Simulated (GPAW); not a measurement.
YC2 in GPAW: convergence with convergence criteria

Input of the first run (convergence criteria density=0.001 energy=0.01 eigenstates=0.0001); the others differ in this setting and in those tied to it:

Contents of run.py:

```python
from ase.dft.bandgap import bandgap
from ase.io import read, write
from ase.units import GPa
from gpaw import GPAW, PW

atoms = read('POSCAR')

calc = GPAW(mode=PW(800),
            xc='RPBE',
            kpts={'size': (6, 6, 6), 'gamma': True},
            occupations={'name': 'fermi-dirac', 'width': 0.05},
            nbands=21,
            convergence={'density': 0.001, 'energy': 0.01, 'eigenstates': 0.0001},
            maxiter=100,
            txt='gpaw.txt')
atoms.calc = calc
energy = atoms.get_potential_energy()
forces = atoms.get_forces()
stress = atoms.get_stress()
calc.write('gs.gpw')
write('result.traj', atoms)
print(f'Energy: {energy:.6f} eV')
print('Forces (eV/A):')
print(forces.round(4))
print('Stress (GPa):', (stress / GPa).round(3))
print('Fermi level:', round(calc.get_fermi_level(), 4), 'eV')
print(f'Gap: {bandgap(calc)[0]:.4f} eV, direct: {bandgap(calc, direct=True)[0]:.4f} eV')
```

File POSCAR:

```
YC2
1.0
   -1.8385500000      1.8385500000      3.0941000000
    1.8385500000     -1.8385500000      3.0941000000
    1.8385500000      1.8385500000     -3.0941000000
Y C
1 2
Direct
    0.0000000000      0.0000000000      0.0000000000
    0.6049000000      0.6049000000      0.0000000000
    0.3951000000      0.3951000000      0.0000000000
```

Potentials or basis: the program's PAW data sets (release 1.2.1) made for this functional, pw.

Command:

```sh
$ OMP_NUM_THREADS=1 python run.py
```

Hardware: 1 thread of Arm Neoverse V2, with other jobs on the host.

The values tried are density=0.001 energy=0.01 eigenstates=0.0001, default, density=1e-05 energy=1e-05, density=1e-05 forces=0.0001, density=1e-06 energy=1e-06 eigenstates=1e-10, loosest first. From which on does the largest force stay within 0.005 eV/Å of the tightest run that finished?

From default on.

```csv
convergence criteria,"energy less the tightest run, at zero smearing (meV/atom)",largest force (eV/Å),SCF cycles,CPU time (s),peak memory (GiB)
density=0.001 energy=0.01 eigenstates=0.0001,0.00,0.520,7,20,0.19
default,0.00,0.532,9,27,0.19
density=1e-05 energy=1e-05,0.00,0.531,10,27,0.19
density=1e-05 forces=0.0001,0.00,0.531,11,28,0.19
density=1e-06 energy=1e-06 eigenstates=1e-10,0.00,0.531,12,31,0.19
```

Against the tightest run, the energy stays within 1 meV/atom from density=0.001 energy=0.01 eigenstates=0.0001 on. The tightest run that finished is the yardstick and may itself not be fully converged.

Caveat, for the tightest run too: the k mesh is coarse (spacing up to 0.40 Å⁻¹), so the values aren't converged.
